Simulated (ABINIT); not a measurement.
# SnTe (Fm-3m) in ABINIT: a series of runs

One crystal, SnTe, is run at these levels: PBE, HCTH407; tasks: band structure, equation of state.

All numbers are computed with ABINIT 10.8.3 (patched build); they aren't measurements. Logs are shortened: lines on timing, memory, paths and dates and some standing lists are left out, and cuts for length are marked. The log counts tension as positive stress, the text compression.

**What was measured.**

From a printed reference work, textbook, for a bulk crystal of SnTe at 300 K: band gap 0.18 eV (direct).

How close the calculation comes is told below.

## (1) Starting point

Symmetry: Fm-3m, No. 225, cubic system. Conventional cell: a = 6.302 Å, b = 6.302 Å, c = 6.302 Å, α = 90.00°, β = 90.00°, γ = 90.00°. Te (site symmetry m-3m) has 6 Sn at 3.15 Å as nearest neighbours. Sn (site symmetry m-3m) has 6 Te at 3.15 Å as nearest neighbours.

## (2) Band structure, PBE

Contents of run.abi:

```
# Datasets: ground state, then fixed potential
ndtset 2

# Pseudopotentials
pp_dirpath "./"
pseudos "52_Te_16_2.3_2.3_pbe_n_v1.0.psp8, 50_Sn_14_2.5_3.0_pbe_n_v1.0.psp8"

# Structure
acell 4.455974803 4.455974803 4.455974803 Angstrom
rprim
     0.0000000000     0.7071067812     0.7071067812
     0.7071067812     0.0000000000     0.7071067812
     0.7071067812     0.7071067812     0.0000000000
ntypat 2
znucl 52 50
natom 2
typat 1 2
xred
     0.5000000000     0.5000000000     0.5000000000
     0.0000000000     0.0000000000     0.0000000000

# Plane-wave basis
ecut 870.764360 eV

# Exchange and correlation
ixc 11

# Bands and occupations
occopt 3
tsmear 0.00183747

# SCF cycle
nstep 100

# Output
iomode 3
prtwf 0
prteig 0
prtebands 0
enunit 1
prtden1 1

# Dataset 1
kptopt1 1
ngkpt1 7 7 7
nshiftk1 1
shiftk1 0.0 0.0 0.0
nband1 19
tolvrs1 1.0e-10

# Dataset 2: bands along G-X-W-K-G-L-U-W-L-K
iscf2 -2
getden2 1
nband2 23
nbdbuf2 2
tolwfr2 1.0e-12
kptopt2 -9
ndivsm2 5
prteig2 1
kptbounds2
     0.0000000000     0.0000000000     0.0000000000
     0.5000000000     0.0000000000     0.5000000000
     0.5000000000     0.2500000000     0.7500000000
     0.3750000000     0.3750000000     0.7500000000
     0.0000000000     0.0000000000     0.0000000000
     0.5000000000     0.5000000000     0.5000000000
     0.6250000000     0.2500000000     0.6250000000
     0.5000000000     0.2500000000     0.7500000000
     0.5000000000     0.5000000000     0.5000000000
     0.3750000000     0.3750000000     0.7500000000
```

Potentials or basis: SPMS NC PBE v1.0.

The run is started by

```sh
abinit run.abi > log 2>&1
```

run.abo:

```text
.Version 10.8.3 of ABINIT
 DATASET    1 : space group Fm -3 m (#225); Bravais cF (face-center cubic)
================================================================================
 Values of the parameters that define the memory need for DATASET  1.
     intxc =       0    ionmov =       0      iscf =       7    lmnmax =       6
     lnmax =       6     mgfft =      45  mpssoang =       3    mqgrid =    3001
     natom =       2  nloc_mem =       1    nspden =       1   nspinor =       1
    nsppol =       1      nsym =      48    n1xccc =    2501    ntypat =       2
    occopt =       3   xclevel =       2
       mpw =        3665          nfft =       91125          nkpt =          20
================================================================================
================================================================================

 DATASET    2 : space group Fm -3 m (#225); Bravais cF (face-center cubic)
================================================================================
 Values of the parameters that define the memory need for DATASET  2.
     intxc =       0    ionmov =       0      iscf =      -2    lmnmax =       6
     lnmax =       6     mgfft =      45  mpssoang =       3    mqgrid =    3001
     natom =       2  nloc_mem =       1    nspden =       1   nspinor =       1
    nsppol =       1      nsym =      48    n1xccc =    2501    ntypat =       2
    occopt =       3   xclevel =       2
       mpw =        3695          nfft =       91125          nkpt =          87
================================================================================
================================================================================

--------------------------------------------------------------------------------
------------- Echo of variables that govern the present computation ------------
--------------------------------------------------------------------------------
 -outvars: echo values of preprocessed input variables --------
            acell      8.4205720016E+00  8.4205720016E+00  8.4205720016E+00 Bohr
              amu      1.27600000E+02  1.18710000E+02
             ecut      3.20000000E+01 Hartree
           enunit           1
           getden1          0
           getden2          1
             iscf1          7
             iscf2         -2
                       outvar_i_n : Printing only first  50 k-points.
              ixc          11
           jdtset        1    2
                       outvar_i_n : Printing only first  50 k-points.
           kptopt1          1
           kptopt2         -9
         kptrlatt        7    0    0      0    7    0      0    0    7
          kptrlen1     5.89440040E+01
          kptrlen2     3.00000000E+01
            natom           2
            nband1         19
            nband2         23
           nbdbuf1          0
           nbdbuf2          2
           ndtset           2
           ndivsm1          0
           ndivsm2          5
            ngfft          45      45      45
             nkpt1         20
             nkpt2         87
            nstep         100
             nsym          48
           ntypat           2
           occopt           3
        prtebands           0
           prteig1          0
           prteig2          1
            prtwf           0
            rprim      0.0000000000E+00  7.0710678120E-01  7.0710678120E-01
                       7.0710678120E-01  0.0000000000E+00  7.0710678120E-01
                       7.0710678120E-01  7.0710678120E-01  0.0000000000E+00
           shiftk1     0.00000000E+00  0.00000000E+00  0.00000000E+00
           shiftk2     5.00000000E-01  5.00000000E-01  5.00000000E-01
          spgroup         225
           tolvrs1     1.00000000E-10
           tolvrs2     0.00000000E+00
           tolwfr1     0.00000000E+00
           tolwfr2     1.00000000E-12
           tsmear      1.83747000E-03 Hartree
[... 210 lines left out ...]
  7.49E-13  6.81E-13  5.49E-13  3.33E-13  5.83E-13  2.26E-07  3.03E-10
 -1.1366E+00 -1.1366E+00 -1.1365E+00 -1.1365E+00 -1.1365E+00 -5.7782E-01
 -5.7782E-01 -5.7778E-01 -5.7778E-01 -5.7778E-01 -2.4343E-01  5.5292E-02
  1.4873E-01  1.4873E-01  1.4873E-01  3.5144E-01  3.5144E-01  3.5144E-01
  4.0335E-01  4.0335E-01  4.0335E-01  4.8169E-01  4.8224E-01
 Non-SCF case, kpt    2 (  0.03571  0.00000  0.03571), residuals and eigenvalues=
  2.25E-13  4.43E-13  4.81E-13  1.87E-13  2.20E-13  9.29E-13  3.43E-13  9.21E-13
  3.93E-13  9.28E-13  4.88E-13  3.86E-13  2.03E-13  2.67E-13  4.10E-13  4.65E-13
  8.57E-13  6.35E-13  9.95E-13  5.29E-13  4.44E-13  3.11E-05  8.74E-06
 -1.1366E+00 -1.1366E+00 -1.1365E+00 -1.1365E+00 -1.1365E+00 -5.7783E-01
 -5.7782E-01 -5.7779E-01 -5.7778E-01 -5.7778E-01 -2.4290E-01  5.1918E-02
[... 668 lines left out ...]
  9.55E-13  7.54E-13  4.49E-13  3.37E-13  7.26E-13  6.93E-13  8.06E-13  5.31E-13
  7.61E-13  4.97E-13  3.39E-13  8.36E-13  4.97E-13  2.14E-08  4.47E-05
 -1.1366E+00 -1.1366E+00 -1.1365E+00 -1.1365E+00 -1.1365E+00 -5.7829E-01
 -5.7783E-01 -5.7776E-01 -5.7752E-01 -5.7746E-01 -1.8467E-01 -4.9892E-02
  4.2660E-02  1.1252E-01  1.3447E-01  3.2762E-01  3.3438E-01  3.9258E-01
  4.2308E-01  5.1699E-01  5.3338E-01  6.2043E-01  6.7561E-01
 Non-SCF case, kpt   87 (  0.37500  0.37500  0.75000), residuals and eigenvalues=
  9.26E-13  8.51E-13  1.51E-13  3.12E-13  3.69E-13  2.20E-13  6.69E-13  7.12E-13
  5.60E-13  2.38E-13  3.64E-13  6.34E-13  2.54E-13  3.54E-13  4.75E-13  8.27E-13
  4.86E-13  6.07E-13  5.30E-13  4.12E-13  3.97E-13  7.96E-10  4.45E-07
 -1.1366E+00 -1.1366E+00 -1.1365E+00 -1.1365E+00 -1.1365E+00 -5.7833E-01
 -5.7780E-01 -5.7778E-01 -5.7749E-01 -5.7745E-01 -1.8396E-01 -4.5104E-02
  3.7028E-02  1.0807E-01  1.2775E-01  3.3878E-01  3.4095E-01  3.8271E-01
  4.3187E-01  5.2729E-01  5.4190E-01  6.2577E-01  6.6150E-01

--- !ResultsGS
iteration_state: {dtset: 2, }
comment   : Summary of ground state results
lattice_vectors:
- [  0.0000000,   5.9542436,   5.9542436, ]
- [  5.9542436,   0.0000000,   5.9542436, ]
- [  5.9542436,   5.9542436,   0.0000000, ]
lattice_lengths: [   8.42057,    8.42057,    8.42057, ]
lattice_angles: [ 60.000,  60.000,  60.000, ] # degrees, (23, 13, 12)
lattice_volume:   4.2219179E+02
convergence: {deltae:  0.000E+00, res2:  0.000E+00, residm:  9.996E-13, diffor:  0.000E+00, }
etotal    :  -1.70027916E+02
entropy   :   0.00000000E+00
fermie    :   2.30112444E-01
cartesian_stress_tensor: null
pressure_GPa: null
xred      :
- [  5.0000E-01,   5.0000E-01,   5.0000E-01, Te]
- [  0.0000E+00,   0.0000E+00,   0.0000E+00, Sn]
cartesian_forces: null
force_length_stats: {min: null, max: null, mean: null, }
...

 Integrated electronic density in atomic spheres:
 ------------------------------------------------
 Atom  Sphere_radius  Integrated_density
    1        2.00000         11.94783402
    2        2.00000         10.44554627
================================================================================

 ----iterations are completed or convergence reached----

 Mean square residual over all n,k,spin=   50.801E-14; max=  99.964E-14
 reduced coordinates (array xred) for    2 atoms
       0.500000000000      0.500000000000      0.500000000000
       0.000000000000      0.000000000000      0.000000000000

 cartesian coordinates (angstrom) at end:
    1      3.15085000005763     3.15085000005763     3.15085000005763
    2      0.00000000000000     0.00000000000000     0.00000000000000
 length scales=  8.420572001616  8.420572001616  8.420572001616 bohr
              =  4.455974803000  4.455974803000  4.455974803000 angstroms
 Eigenvalues (   eV  ) for nkpt=  87  k points:
 kpt#   1, nband= 23, wtk=  1.00000, kpt=  0.0000  0.0000  0.0000 (reduced coord)
 -30.92928  -30.92928  -30.92690  -30.92690  -30.92690  -15.72330  -15.72330  -15.72229
 -15.72229  -15.72229   -6.62410    1.50458    4.04709    4.04709    4.04709    9.56305
   9.56305    9.56305   10.97566   10.97566   10.97566   13.10750   13.12252
 kpt#   2, nband= 23, wtk=  1.00000, kpt=  0.0357  0.0000  0.0357 (reduced coord)
 -30.92927  -30.92927  -30.92690  -30.92688  -30.92688  -15.72351  -15.72324  -15.72233
 -15.72216  -15.72216   -6.60961    1.41276    4.01961    4.01961    4.17524    9.29873
   9.56278    9.56278   10.87816   11.05608   11.05608   13.15457   13.32373
 kpt#   3, nband= 23, wtk=  1.00000, kpt=  0.0714  0.0000  0.0714 (reduced coord)
 -30.92927  -30.92925  -30.92692  -30.92684  -30.92684  -15.72413  -15.72307  -15.72247
 -15.72179  -15.72179   -6.56637    1.18292    3.94035    3.94035    4.50871    8.68023
   9.57084    9.57084   10.63929   11.28495   11.28495   13.18473   13.60294
 kpt#   4, nband= 23, wtk=  1.00000, kpt=  0.1071  0.0000  0.1071 (reduced coord)
 -30.92927  -30.92922  -30.92694  -30.92676  -30.92676  -15.72514  -15.72279  -15.72270
 -15.72120  -15.72120   -6.49503    0.89189    3.81791    3.81791    4.94624    7.95400
   9.60325    9.60325   10.34144   11.63662   11.63662   13.26071   13.84481
 kpt#   5, nband= 23, wtk=  1.00000, kpt=  0.1429  0.0000  0.1429 (reduced coord)
[... 317 lines left out ...]
 -15.71615  -15.71416   -5.11792   -1.65323    1.80387    3.38250    4.11330    8.21346
   8.43175   10.55866   11.46865   13.68510   14.33048   16.92259   18.19492
 kpt#  85, nband= 23, wtk=  1.00000, kpt=  0.4028  0.4028  0.6944 (reduced coord)
 -30.92939  -30.92888  -30.92666  -30.92607  -30.92594  -15.73508  -15.72455  -15.72077
 -15.71562  -15.71383   -5.06536   -1.50432    1.43416    3.20988    3.87129    8.57633
   8.80428   11.04305   11.11013   13.82331   14.37763   16.90356   18.52608
 kpt#  86, nband= 23, wtk=  1.00000, kpt=  0.3889  0.3889  0.7222 (reduced coord)
 -30.92944  -30.92885  -30.92674  -30.92600  -30.92589  -15.73617  -15.72360  -15.72152
 -15.71499  -15.71348   -5.02521   -1.35763    1.16085    3.06177    3.65925    8.91496
   9.09892   10.68263   11.51247   14.06800   14.51411   16.88279   18.38419
 kpt#  87, nband= 23, wtk=  1.00000, kpt=  0.3750  0.3750  0.7500 (reduced coord)
 -30.92948  -30.92882  -30.92682  -30.92594  -30.92584  -15.73709  -15.72279  -15.72228
 -15.71440  -15.71313   -5.00594   -1.22735    1.00757    2.94070    3.47615    9.21867
   9.27779   10.41417   11.75185   14.34826   14.74575   17.02812   18.00046

== END DATASET(S) ==============================================================
================================================================================

 -outvars: echo values of variables after computation  --------
            acell      8.4205720016E+00  8.4205720016E+00  8.4205720016E+00 Bohr
           etotal1    -1.7002791603E+02
            fcart1    -0.0000000000E+00 -0.0000000000E+00 -0.0000000000E+00
                      -0.0000000000E+00 -0.0000000000E+00 -0.0000000000E+00
            rprim      0.0000000000E+00  7.0710678120E-01  7.0710678120E-01
                       7.0710678120E-01  0.0000000000E+00  7.0710678120E-01
                       7.0710678120E-01  7.0710678120E-01  0.0000000000E+00
           strten1    -7.7780660274E-05 -7.7780660274E-05 -7.7780660274E-05
                       0.0000000000E+00  0.0000000000E+00  0.0000000000E+00
           xangst      3.1508500001E+00  3.1508500001E+00  3.1508500001E+00
                       0.0000000000E+00  0.0000000000E+00  0.0000000000E+00
             xred      5.0000000000E-01  5.0000000000E-01  5.0000000000E-01
                       0.0000000000E+00  0.0000000000E+00  0.0000000000E+00
 Calculation completed.
```

Wall time 3.5 min (1 thread of Arm Neoverse V1, shared host); peak memory 0.18 GiB.

Results:

| Property | Result |
| --- | --- |
| Free energy | -4626.6953 eV |
| Pressure | 2.3 GPa |
| Band gap along the path | 0.10 eV, direct |
| Valence electrons inside the program's atomic spheres | Te 11.95; Sn 10.45 |

Levels at the corners of the path, in eV from the Fermi level:
```
point  band 13  band 14  band 15  band 16  band 17  band 18
    Γ    -2.21    -2.21    -2.21     3.30     3.30     3.30
    X    -5.65    -3.82    -3.82     2.12     4.87     4.87
    W    -4.90    -4.90    -0.90     0.78     4.57     4.57
    K    -5.25    -3.32    -2.79     2.96     3.02     4.15
    Γ    -2.21    -2.21    -2.21     3.30     3.30     3.30
    L    -1.88    -1.88    -0.06     0.03     0.30     0.30
    U    -5.25    -3.32    -2.79     2.96     3.02     4.15
    W    -4.90    -4.90    -0.90     0.78     4.57     4.57
    L    -1.88    -1.88    -0.06     0.03     0.30     0.30
    K    -5.25    -3.32    -2.79     2.96     3.02     4.15
```

Caveat: this odd mesh misses L, where the gap lies, so gap, dielectric constants and Born charges aren't listed; spin-orbit coupling is left out, which moves the levels of the heavy elements.

## (3) Equation of state, HCTH407

Contents of run.abi:

```
# Datasets: one volume each
ndtset 7
getwfk -1
scalecart1 3*0.9795861087
scalecart2 3*0.9864848297
scalecart3 3*0.9932883884
scalecart4 3*1.0000000000
scalecart5 3*1.0066227096
scalecart6 3*1.0131594038
scalecart7 3*1.0196128224

# Pseudopotentials
pp_dirpath "./"
pseudos "Te.GGA_PBE-JTH.xml, Sn.GGA_PBE-JTH.xml"

# Structure
acell 4.455974803 4.455974803 4.455974803 Angstrom
rprim
     0.0000000000     0.7071067812     0.7071067812
     0.7071067812     0.0000000000     0.7071067812
     0.7071067812     0.7071067812     0.0000000000
ntypat 2
znucl 52 50
natom 2
typat 1 2
xred
     0.5000000000     0.5000000000     0.5000000000
     0.0000000000     0.0000000000     0.0000000000

# Plane-wave basis
ecut 15.0
pawecutdg 30.0

# k points
kptopt 1
ngkpt 7 7 7
nshiftk 1
shiftk 0.0 0.0 0.0

# Exchange and correlation
ixc 27

# Bands and occupations
nband 14
occopt 3
tsmear 0.00183747

# SCF cycle
nstep 100
tolvrs 1.0e-9

# Output
iomode 3
prtwf 1
prtden 0
prteig 0
prtebands 0
enunit 2
```

Potentials or basis: JTH PAW PBE v2.0.

The run is started by

```sh
abinit run.abi > log 2>&1
```

Run time: 1.7 min. Hardware: 1 thread of Arm Neoverse V1, shared host; peak memory 0.14 GiB.

Results (log left out):

```yaml
Equilibrium_volume: "34.89 Å³/atom (rough: see the caveat)"
Bulk_modulus: 33 GPa (rough)
```

Energy against volume, from the lowest point:
```
volume (Å³/atom)  energy (meV/atom)
          29.404             107.15
          30.030              78.95
          30.656              55.41
          31.281              36.12
          31.907              20.63
          32.532               8.70
          33.158               0.00
```

Caveat: the cutoff is too short for stress, so the log's stress isn't used; pressures at fixed basis lie under the slope of the energies; this odd mesh misses L, where the gap lies, so gap, dielectric constants and Born charges aren't listed; the minimum lies near or beyond the end of the volumes run; the PAW data sets were made with another functional, which shifts forces and pressure a little. The run has no spin-orbit coupling, so splittings on Te are missing.

## (4) How close it comes

Step 2. A measured gap of SnTe is 0.18 eV (direct; 300 K; a printed reference work, textbook); the calculated 0.10 eV misses it by -0.08 eV. Spin-orbit coupling on Sn, Te is left out. The value is that of PBE, without temperature or zero-point motion. Semilocal functionals fall short of measured gaps as a rule.
